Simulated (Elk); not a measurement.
## MoPt$_{2}$ (Immm): optical spectra

Computed with LDA, all-electron APW+lo in Elk 11.2.3 with local patches, scalar-relativistic; not a measurement.

The structure is one entry of a database and needn't be the stable phase.

The folder already holds the converged ground state and the states on this k mesh.

The species files are Elk's own with the sphere radii set to Mo 1.95, Pt 2.1 bohr.

Launched as:

```sh
OMP_NUM_THREADS=2 elk
```

elk.in:

```
tasks
  121

xctype
  3

rgkmax
  7.5

gmaxvr
  14.0

lmaxapw
  9

lmaxo
  7

lmaxi
  2

nrmtscf
  1.5

lradstp
  4

nempty
  13

epspot
  1e-06

epsengy
  0.0001

maxscl
  150

swidth
  0.005

lorbcnd
  .true.

nxlo
  3

intraband
  .true.

sppath
  './'

avec
  -2.59648369524 3.69913888895 7.78378190733
  2.59648369524 -3.69913888895 7.78378190733
  2.59648369524 3.69913888895 -7.78378190733

atoms
  2
  'Mo.in'
  1
  0.000000000000 0.000000000000 0.000000000000   0.000 0.000 0.000
  'Pt.in'
  2
  0.647000000000 0.647000000000 0.000000000000   0.000 0.000 0.000
  0.353000000000 0.353000000000 0.000000000000   0.000 0.000 0.000

ngridk
  16 16 16

wplot
  150 100 0
  0.007350 1.109830

optcomp
  1 1
  2 2
  3 3
```

Output (shortened where marked):

```
| Elk code version 11.2.3 started |

| Current task : 121 |

Info(dielectric):
 dielectric tensor written to EPSILON_ij.OUT
 optical conductivity written to SIGMA_ij.OUT
 plasma frequency written to PLASMA_ij.OUT
 for components
  i = 1, j = 1
  i = 2, j = 2
  i = 3, j = 3

| Elk code stopped |
```

The tasks finished; they iterate nothing.

Optical constants:

Independent-particle optical response of a crystal from Kohn-Sham bands on the k mesh, Lorentzian lines, Drude term, no local fields or excitons; Cartesian axes as in the input; normal incidence from vacuum, light polarised along x.

| Quantity | Value |
| --- | --- |
| Line width | 0.1361 eV |
| Further gaussian width | 0.3 eV |

| photon energy (eV) | refractive index | extinction | reflectivity | loss function | absorption (×10⁵ cm⁻¹) |
| --- | --- | --- | --- | --- | --- |
| 1.2 | 3.29 | 5.88 | 0.7516 | 0.0188 | 7.151 |
| 2.4 | 3.959 | 4.067 | 0.615 | 0.031 | 9.893 |
| 3.6 | 2.321 | 4.038 | 0.6604 | 0.0398 | 14.73 |
| 4.8 | 1.564 | 3.063 | 0.6078 | 0.0685 | 14.9 |
| 6 | 1.427 | 2.464 | 0.5229 | 0.107 | 14.98 |
| 7.2 | 1.305 | 2.111 | 0.4656 | 0.1453 | 15.4 |
| 8.4 | 1.257 | 1.87 | 0.4147 | 0.1825 | 15.92 |
| 9.6 | 1.011 | 1.691 | 0.4142 | 0.2269 | 16.45 |
| 10.8 | 0.939 | 1.326 | 0.3193 | 0.3572 | 14.52 |
| 12 | 0.962 | 1.142 | 0.2533 | 0.4422 | 13.88 |
| 13.2 | 1.027 | 0.923 | 0.1719 | 0.5217 | 12.35 |
| 14.4 | 1.177 | 0.834 | 0.1337 | 0.4535 | 12.17 |
| 15.6 | 1.304 | 0.817 | 0.1271 | 0.3799 | 12.91 |
| 16.8 | 1.435 | 0.864 | 0.1402 | 0.3148 | 14.72 |
| 18 | 1.514 | 1.139 | 0.205 | 0.2678 | 20.78 |
| 19.2 | 1.219 | 1.299 | 0.2627 | 0.3144 | 25.29 |
| 20.4 | 1.027 | 1.275 | 0.2835 | 0.3645 | 26.36 |
| 21.6 | 0.859 | 1.168 | 0.2874 | 0.4539 | 25.58 |
| 22.8 | 0.751 | 1.047 | 0.2784 | 0.5703 | 24.2 |
| 24 | 0.755 | 0.887 | 0.2189 | 0.728 | 21.57 |
| 25.2 | 0.739 | 0.858 | 0.2139 | 0.7704 | 21.93 |
| 26.4 | 0.717 | 0.779 | 0.1935 | 0.8893 | 20.85 |
| 27.6 | 0.735 | 0.695 | 0.1582 | 0.9754 | 19.44 |
| 28.8 | 0.723 | 0.727 | 0.1731 | 0.9515 | 21.22 |
| 30 | 0.668 | 0.677 | 0.1756 | 1.105 | 20.6 |

**Optical peaks**

A zero of eps1 gives a sharp plasmon only where eps2 is small.

```json
{"Window top": "30 eV", "Line width": "0.1361 eV", "Further gaussian width": "0.3 eV", "ε₁ rises through zero at x": "2.13, 12.82, 27.25 eV", "ε₂ there x": "30.78, 1.95, 1.03", "ε₁ rises through zero at y": "0.8, 13.08, 24.96 eV", "ε₂ there y": "39.99, 1.85, 0.94", "ε₁ rises through zero at z": "0.48, 11.94, 25.5, 27.39 eV", "ε₂ there z": "61.93, 2.34, 1.17, 1.16", "Plasma energy (x, y, z)": "8.386, 5.226, 4.456 eV", "Reflectivity at 1 eV, x-polarised": "0.8043", "Reflectivity at 2 eV, x-polarised": "0.6032", "Reflectivity at 3 eV, x-polarised": "0.653"}
```

**Dielectric function**

```json
{"Line width": "0.1361 eV", "Further gaussian width": "0.3 eV"}
```

| photon energy (eV) | dielectric real xx | dielectric imag xx | dielectric real yy | dielectric imag yy | dielectric real zz | dielectric imag zz |
| --- | --- | --- | --- | --- | --- | --- |
| 1.8 | -3.353 | 29.58 | 14.21 | 33.86 | 3.315 | 49.13 |
| 3.6 | -10.92 | 18.75 | -7.874 | 23.56 | -10.63 | 16.1 |
| 5.4 | -4.804 | 7.933 | -6.323 | 10.18 | -3.694 | 8.059 |
| 7.2 | -2.751 | 5.51 | -2.381 | 5.097 | -1.557 | 5.069 |
| 9 | -2.055 | 4.1 | -1.608 | 4.721 | -1.163 | 3.761 |
| 10.8 | -0.876 | 2.492 | -1.353 | 3.027 | -0.62 | 2.936 |
| 12.6 | -0.115 | 2.009 | -0.313 | 1.96 | 0.213 | 2.224 |
| 14.4 | 0.69 | 1.963 | 0.756 | 1.988 | 0.982 | 1.989 |
| 16.2 | 1.166 | 2.283 | 0.95 | 2.573 | 1.461 | 2.797 |
| 18 | 0.994 | 3.447 | 0.594 | 3.07 | 0.966 | 3.7 |
| 19.8 | -0.35 | 2.902 | -0.356 | 3.153 | -0.666 | 2.911 |
| 21.6 | -0.628 | 2.007 | -0.952 | 1.97 | -0.623 | 2.254 |
| 23.4 | -0.373 | 1.392 | -0.541 | 1.188 | -0.535 | 1.472 |
| 25.2 | -0.19 | 1.269 | 0.066 | 0.972 | -0.084 | 1.143 |
| 27 | -0.035 | 1.05 | 0.15 | 1.082 | -0.035 | 1.171 |
| 28.8 | -0.006 | 1.051 | 0.099 | 1.029 | -0.083 | 1.117 |

Caveats: no spin-orbit coupling on heavy atoms; this read-out of Elk was held against a second program or published values on a few crystals only; spectra summed at the mesh points alone.

Time and hardware: 35 s on 2 threads of Intel(R) Xeon(R) 6975P-C (Granite Rapids), on a shared host, peak memory 0.07 GiB.
